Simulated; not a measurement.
Level of theory: DFT PBE, scalar-relativistic, plane waves, PAW. All cells share a 420 eV cutoff and Γ-centred k meshes spaced about 0.3 Å⁻¹ or finer (0.25 for metals, 2π included). No spin polarisation in the final relaxations.

Temperature and zero-point effects are left out. All come from trial cells, and lower structures may exist.

Task: Which of these relaxed structures of YC2 is the lowest in energy?
1. Space group P6_3/mmc (No. 194), hexagonal, a = 4.330 Å, c = 6.154 Å. Y is surrounded by 2 C at 2.42 Å and 6 C at 2.58 Å; C has 1 C at 1.31 Å, 1 Y at 2.42 Å and 3 Y at 2.58 Å.
2. Space group C2/m (No. 12), monoclinic, a = 7.063 Å, b = 3.650 Å, c = 7.018 Å, β = 107.0°. Y has 1 C at 2.36 Å and 8 C at 2.55–2.79 Å; around C on its first site lie 1 C at 1.27 Å, 2 Y at 2.55 Å and 2 Y at 2.70–2.79 Å; around C on its second site lie 1 C at 1.32 Å, 1 Y at 2.36 Å and 4 Y at 2.62–2.67 Å.
3. Space group I4/mmm (No. 139), tetragonal, a = 3.678 Å, c = 6.192 Å. Y is surrounded by 2 C at 2.45 Å and 8 C at 2.68 Å; around C lie 1 C at 1.30 Å, 1 Y at 2.45 Å and 4 Y at 2.68 Å.

Result: 3. It has the CaC2 type, space group I4/mmm (No. 139); the next, 2, with space group C2/m (No. 12), lies 36 meV/atom higher. Counting C atoms around Y (those within 1.25 times the shortest such distance or 1.15 times the sum of covalent radii, 1.27 where that leaves under three; a plus sign parts nearer from farther groups), the lowest has Y 2+8 and the next has Y 9. The lowest and the next both hold C–C pairs.

With atoms moved at random, I4/mmm came back. Without a clear test, and held by symmetry: C2/m and P6_3/mmc. The I4/mmm cell has the structure into which a cell as deposited in COD relaxes. Some structure types and database cells were kept out of the candidates from the start, so a known form may be missing.

Cost: 8 of the runs behind this (PBE cell relaxation; inputs of 3 to 6 atoms) needed 14 s to 1.8 min of wall time each (median 39 s), on one thread of Intel Xeon Platinum 8488C (Sapphire Rapids). Launch command: `dft run input.yaml --threads 1 --pin off --max-ram 2560MiB --backend cpu --events-out ev --progress --plain --runs-dir out`. The hosts were shared, and the program was a development build.
